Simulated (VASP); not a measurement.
A run of VASP 6.6.1:

Contents of INCAR:

```
SYSTEM = BAs
PREC = Accurate
ENCUT = 520
EDIFF = 1E-6
ISMEAR = 0
SIGMA = 0.02
LREAL = .FALSE.
LASPH = .TRUE.
NELM = 100
ALGO = Fast
ISIF = 2
LWAVE = .FALSE.
LCHARG = .FALSE.
GGA = PE
NBANDS = 16
```

KPOINTS

```
regular mesh
0
G
  9 9 6
  0 0 0
```

POSCAR

```
BAs
1.0
    3.2666562745      0.0000000000      0.0000000000
   -1.6333281372      2.8290073192      0.0000000000
    0.0000000000      0.0000000000      5.4880993291
B As
2 2
Direct
    0.3333333300      0.6666666700      0.3639799472
    0.6666666700      0.3333333300      0.8639799472
    0.3333333300      0.6666666700      0.0110190528
    0.6666666700      0.3333333300      0.5110190528
```

Potentials or basis: VASP PAW PBE potentials, release 64 (B, As).

Run with:

```sh
$ cat potpaw_PBE.64/B/POTCAR potpaw_PBE.64/As/POTCAR > POTCAR
$ mpirun -np 1 vasp_std > vasp.out
```

Hardware: 1 thread of Intel(R) Xeon(R) Platinum 8559C (Emerald Rapids), on a shared host.

Task: How long does it take, and how much memory?

Result: Wall time 22 s on 1 thread of Intel(R) Xeon(R) Platinum 8559C (Emerald Rapids) (shared host), peak memory 0.17 GiB. Counts: scf iterations 14, k points 48.
